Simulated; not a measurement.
ZrOs:

```
Os Zr
1.0
     3.26300    0.00000    0.00000
     0.00000    3.26300    0.00000
     0.00000    0.00000    3.26300
Os Zr
1 1
Cartesian
  0.0000 0.0000 0.0000
  1.6315 1.6315 1.6315
```

Base run:

| Quantity | Value |
| --- | --- |
| Program | unnamed code |
| Functional | PBEsol |
| Potentials or basis | all-electron LAPW, scalar-relativistic |
| Cutoff | 235 eV (chosen from the basis error) |
| Basis error allowed | 0.001 eV/atom |
| k mesh | 8 × 8 × 8 |
| Occupations | fermi-dirac, width 0.05 eV |
| Spin | no spin polarisation |

Its results: pressure -3.5 GPa.

**Question.** The run is repeated on the same cell with these changes: functional from PBEsol to LDA. What comes out?

**Answer.** Pressure -7.8 GPa.

LDA binds more tightly than PBEsol, so the same cell stands under less pressure.

Run times: of two timed runs behind this (inputs of 2 atoms), the shorter took 15 s of wall time and the longer 16 s, on one thread of Intel Xeon Platinum 8488C (Sapphire Rapids). The hosts were shared, and the program was a development build.
